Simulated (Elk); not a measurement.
# MnV: equation of state with PBE

Crystal: MnV.

```
Mn V
1.0
     2.90000    0.00000    0.00000
     0.00000    2.90000    0.00000
     0.00000    0.00000    2.90000
Mn V
1 1
Direct
  0.00000 0.00000 0.00000
  0.50000 0.50000 0.50000
```

* Program: Elk 11.2.3 (patched build)
* Task: equation of state
* Functional: PBE
* Potentials or basis: APW+lo converged
* rgkmax: 10
* k mesh: 9 × 9 × 9
* Occupations: fermi-dirac, width 0.05 eV
* Spin: collinear spin, ferromagnetic start
* Seed fields in the spheres: [4.0, 2.0] a.u.

| Quantity | Value |
| --- | --- |
| Equilibrium volume | 11.83 Å³/atom |
| Bulk modulus | 241 GPa |
| Pressure derivative of the bulk modulus | 4.2 |

Energy against volume, from the lowest point:
```csv
volume (Å³/atom),energy (meV/atom)
11.463,8.39
11.707,0.18
11.951,0.00
12.194,7.00
12.438,20.45
12.682,39.73
12.926,64.21
```

All runs of the series together: 11 min on 4 threads of AMD EPYC 9R45 96-Core Processor (Zen 5), with other jobs on the host.

Caveat: no other magnetic states were tried.
